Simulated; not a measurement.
## Formation energy of LaRhSi3

Level of theory: DFT, r²SCAN, scalar-relativistic, no spin polarisation; plane waves to 500 eV with PAW datasets, Γ-centred 10×10×10 mesh, 0.05 eV Gaussian smearing; PAW files: the program's generated set soft_2.

The chain of runs began from a structure of the Materials Project database, expanded in volume; all values here are this work's own. Such entries can be computed or ordered models and not known phases.

It takes space group I4mm (No. 107, tetragonal). Conventional cell: a = 4.273 Å, b = 4.273 Å, c = 9.857 Å, α = 90.00°, β = 90.00°, γ = 90.00°. La (site symmetry 4mm) has 12 Si at 3.15 to 3.35 Å and 5 Rh at 3.38 to 3.41 Å as nearest neighbours. Rh (site symmetry 4mm) has 5 Si at 2.39 to 2.40 Å as nearest neighbours. Si (site symmetry 4mm) has 1 Rh at 2.40 Å and 4 Si at 2.59 Å as nearest neighbours. Si (site symmetry 2mm) has 2 Rh at 2.39 Å and 2 Si at 2.59 Å as nearest neighbours. (Neighbours are counted to 15 % beyond the shortest distance.)

The elements were computed in their standard states with the same datasets, cutoff and functional. Total energies depend on the potentials used, so only differences within one code and one set of settings carry meaning.

Energy of the relaxed cell (5 atoms, smearing extrapolated to zero): -14601.470 eV. Elements, in eV/atom: La -6264.678, Rh -6415.272, Si -639.067.

What is the formation energy?

[-14601.470 − (1 × -6264.678 + 1 × -6415.272 + 3 × -639.067)] / 5 = -0.86 eV/atom, or -83 kJ per mole of atoms.

The value is for 0 K, without zero-point energy. A negative value shows stability against the elements alone, not against other compounds or structures.

Spin–orbit coupling, which matters for such heavy elements, is left out.

The r2SCAN single point behind this (5 atoms in its input) needed 84 s of wall time on 4 threads of Arm Neoverse V2, with a peak memory of 1.2 GiB. Command: `dft run input.yaml --threads 4 --pin off --max-ram 7168MiB --backend cpu --events-out ev --progress --plain --runs-dir out`. The host was shared with other jobs. The program was a development build.
